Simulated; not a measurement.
## Calculated ²⁷Al NMR of the central transition for LiAlSiO4

Cell: a structure deposited in the COD whose atoms were relaxed with PBE, the cell held.

Space group R3:H (No. 146); a = 13.5320, c = 9.0440 Å, γ = 120.00°.

```csv
site,Wyckoff,site symmetry,x,y,z
Li1,9b,1,0.9832,0.1894,0.2494
Li4,9b,1,0.0206,0.8104,0.7523
Al7,9b,1,0.1368,0.4519,0.5842
Al10,9b,1,0.7916,0.9884,0.4175
Si13,9b,1,0.8629,0.5461,0.4168
Si16,9b,1,0.2086,0.0110,0.5834
O19,9b,1,0.9144,0.1233,0.4415
O22,9b,1,0.0977,0.8820,0.5673
O25,9b,1,0.9321,0.1325,0.7407
O28,9b,1,0.0675,0.8672,0.2435
O31,9b,1,0.2302,0.7792,0.7324
O34,9b,1,0.7620,0.2141,0.2778
O37,9b,1,0.0023,0.3250,0.5841
O40,9b,1,0.9883,0.6628,0.4164
```

One atom of each set is listed; the run and its k-mesh use a cell of 42 atoms with edges of 8.37, 8.37, 8.37 Å.

The numbers come from a DFT calculation (PBE, plane waves and PAW, scalar-relativistic, 420 eV cutoff, Γ-centred 4×4×4 k-points, Fermi–Dirac smearing 0.02 eV).

²⁷Al has I = 5/2 and Q = 146.6 mb (Pyykkö 2018); at 7.05 T its Larmor frequency is ν₀ = 78.3 MHz. Only the quadrupole interaction is simulated: positions count from each site's isotropic chemical shift, and J coupling is left out, as are shift anisotropy and dipolar coupling, which fast spinning averages.

The Al sites: Al7 (3 atoms; 4 O at 1.76–1.78 Å); Al10 (3 atoms; 4 O at 1.76–1.77 Å).

Fitted components of the simulated spectrum:

```
component  |C_Q| (MHz)     η
        A         2.58  0.95
        B         2.98  0.97
```

Q: Which site most likely gives which component?

A: By the calculation, A is Al10, B is Al7. Like point charges on the first shell alone (each adding as 1/d³) would give the same order.

Cost: the run behind this (42 atoms in its input) needed 6.3 min on one thread of Arm Neoverse V2, with a peak memory of 1.4 GiB. Launch command: `dft run input.yaml --threads 1 --pin off --max-ram 3072MiB --backend cpu --events-out ev --progress --plain --runs-dir out`. The host was shared, and the program was a development build.
